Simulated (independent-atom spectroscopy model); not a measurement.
Peak areas are calculated for a homogeneous solid (computed cross sections, dipole angular factors, TPP-2M paths, tabulated binding energies of the elements, no chemical shifts). The TPP-2M gap parameter is set to 0, which shortens the paths if the solid is an insulator. Listed are full shells bound by more than 14 eV, with kinetic energy above 150 eV and area above 1 % of the strongest (a doublet is listed only if both partners pass the cuts on binding and kinetic energy, and then whole if its stronger partner passes 1 %); Auger lines and the 2s levels of N, O and F are left out, and shallow levels are bands in real solids. Conditions: photon energy 1486.7 eV, 60° between source and analyser; density 8.747 g/cm³.

Question: Every element of the compound shows at least one peak. Which elements are present, and in what ratio?

```tsv
binding energy (eV)	relative intensity
16.9	4.6
17.7	3.2
20.0	6.0
36.0	2.0
66.2	9.9
68.0	5.1
73.5	8.4
110.8	6.1
122.9	2.5
142.6	66.9
271.0	23.6
286.0	10.6
378.6	8.8
443.9	34.8
451.4	24.0
665.3	20.6
703.2	9.8
827.2	6.5
852.7	53.2
870.0	27.0
1008.6	16.7
1189.6	100.0
1221.9	64.4
```

In this model the signal per atom, relative to the largest, is 0.697 for the peak at 443.9, 1.00 for the peak at 1189.6, 0.532 for the peak at 852.7.

Answer: Gd₂InNi₂. Assignments: 16.9 In 4d5/2, 17.7 In 4d3/2, 20.0 Gd 5p, 36.0 Gd 5s, 66.2 Ni 3p3/2, 68.0 Ni 3p1/2, 73.5 In 4p, 110.8 Ni 3s, 122.9 In 4s, 142.6 Gd 4d, 271.0 Gd 4p3/2, 286.0 Gd 4p1/2, 378.6 Gd 4s, 443.9 In 3d5/2, 451.4 In 3d3/2, 665.3 In 3p3/2, 703.2 In 3p1/2, 827.2 In 3s, 852.7 Ni 2p3/2, 870.0 Ni 2p1/2, 1008.6 Ni 2s, 1189.6 Gd 3d5/2, 1221.9 Gd 3d3/2. Intensity over signal per atom gives In 34.8/0.697 ≈ 50, Gd 100.0/1.00 ≈ 100, Ni 53.2/0.532 ≈ 100, in the ratio 1 : 2 : 2.
